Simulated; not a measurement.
**Competing spin states in BaNiF₄**

```
CELL_PARAMETERS angstrom
2.07955 -7.24600 0.00000
2.07955 7.24600 0.00000
0.00000 0.00000 5.80780
ATOMIC_POSITIONS crystal
Ba 0.85419 0.14581 0.75583
Ba 0.14581 0.85419 0.25583
Ni 0.58784 0.41216 0.71950
Ni 0.41216 0.58784 0.21950
F 0.69800 0.30200 0.51740
F 0.30200 0.69800 0.01740
F 0.66710 0.33290 0.98930
F 0.33290 0.66710 0.48930
F 0.47570 0.52430 0.90610
F 0.52430 0.47570 0.40610
F 0.07980 0.92020 0.71470
F 0.92020 0.07980 0.21470
```

Method: r2SCAN, PAW datasets, plane waves to 500 eV, 6×6×4 Γ-centred mesh, fermi-dirac occupations of width 0.050 eV. The atoms are fixed and numbered as listed; spin is collinear, without spin-orbit coupling.

Different starts of the self-consistent cycle ended in different solutions. Their moments in μB:

```csv
state,Ni3,Ni4,other atoms together,size of the net moment a cell
A,1.71,1.71,0.42,4.00
B,0.00,0.00,0.00,0.00
C,1.70,-1.70,0.00,0.00
```

Site moments are taken in small spheres that don't touch (radius about 0.4 of the atom's shortest bond), so those of the magnetic atoms read low, and they needn't add up to the net moment. State B was run without spin polarisation.

Which state has the lowest energy at zero smearing, and how far up are the others?

State C (antiparallel, compensated) is lowest; A (parallel moments) lies 3.0 meV above it, B (without moments) lies 272 meV above it, all counted an atom of the cell.

Which states have a gap on the mesh, and what pressure does each exert on this cell?

A: gap 2.74 eV, 0.0 GPa; B: no gap, -1.8 GPa; C: gap 2.80 eV, -0.1 GPa (positive in compression).

Compare the parallel order A with the antiparallel order C.

Between A and C the moments keep their size (1.71 against 1.70 μB in the mean), so the difference mostly measures the exchange between the flipped sites: the antiparallel order gains 18 meV for each Ni atom. The nearest flipped pair stands 3.86 Å apart. Flipped pairs are linked through F; the widest Ni–F–Ni angle among the nearer links is 151°, at 3.86 Å between the metal atoms. A nearly straight link favours antiparallel spins by superexchange as a rule of thumb, which fits.

What does magnetism gain here?

272 meV an atom of the cell, or 1634 meV for each Ni atom, against state B, which has none. A run without spin would miss this and give wrong energies and forces. That state isn't the paramagnet, which keeps its moments, so this is no ordering energy.

The cell is that of a Crystallography Open Database entry, unchanged.

Caveats: only orders that fit this cell and collinear spins were tried, so the true order may need a larger cell or canted moments; atoms and cell are not relaxed, and each state would relax in its own way; semilocal functionals without U often misplace the states of 3d oxides, halides and chalcogenides; the k mesh is coarse, so differences of a few meV are uncertain where a state is a metal; one start a pattern, so a lower state of the same pattern may exist.
